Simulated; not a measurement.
# Ni3Ge: the cost of one run

Method: DFT PBE, scalar-relativistic, plane waves, PAW.

56 further runs of the same task are left out: 56 set aside as unsound or not needed.

## (1) The starting structure

The structure is cubic, space group Pm-3m (No. 221). The conventional cell has a = 3.578 Å, b = 3.578 Å, c = 3.578 Å, α = 90.00°, β = 90.00°, γ = 90.00°. Ni (site symmetry 4/mmm) is surrounded by 8 Ni at 2.53 Å and 4 Ge at 2.53 Å. Ge (site symmetry m-3m) has 12 Ni at 2.53 Å as nearest neighbours.

As a file:

```
CELL_PARAMETERS angstrom
3.57777 0.00000 0.00000
0.00000 3.57777 0.00000
0.00000 0.00000 3.57777
ATOMIC_POSITIONS crystal
Ni 0.50000 0.00000 0.50000
Ni 0.00000 0.50000 0.50000
Ni 0.50000 0.50000 0.00000
Ge 0.00000 0.00000 0.00000
```

It goes back to an entry of the Materials Project, which need not be the stable form.

This cell was relaxed beforehand with the same method: volume 11.45 Å³/atom, gap on the mesh none (metal).

## (2) The scan

The energy is mapped over volume and a fixed ferromagnetic moment.

First coordinate, volume per atom: 9 values from 9.39 to 13.51 Å³. Second coordinate, total spin moment of the cell, held fixed: 11 values from 0.0 to 3.0 μB.

Nothing else is relaxed (shape and fractional coordinates fixed). Points are written as (first, second).

## (3) The run at (9.39 Å³, 1.5 μB)

File input.yaml:

```yaml
crystal:
  lattice:
    - [3.3487111698, 0.0, 0.0]
    - [0.0, 3.3487111698, 0.0]
    - [0.0, 0.0, 3.3487111698]
  atoms:
    - { symbol: Ni, position: [0.5, 0.0, 0.5], spin: 0.5 }
    - { symbol: Ni, position: [0.0, 0.5, 0.5], spin: 0.5 }
    - { symbol: Ni, position: [0.5, 0.5, 0.0], spin: 0.5 }
    - { symbol: Ge, position: [0.0, 0.0, 0.0] }
basis:
  ecutwfc: 520.0
kpoints:
  mp_grid: { grid: [12, 12, 12] }
hamiltonian:
  xc: pbe
scf:
  occupations: { method: gaussian, width: 0.15 }
  lower_state_search: "off"
output:
  forces: true
  stress: true
  eigenvalues: true
  populations: true
magnetization:
  spin_polarized: true
  initial_magnetization: 1.5
  spin_locking: { lock_magnetization: hard }
```

Command:

```
dft run input.yaml --threads 4 --pin off --max-ram 8192MiB --backend cpu --events-out ev --progress --plain --runs-dir out
```

What time and memory should one allow on 4 threads of Intel Xeon Platinum 8488C (Sapphire Rapids), shared host?

About 5.8 s, with a peak of 0.61 GiB.
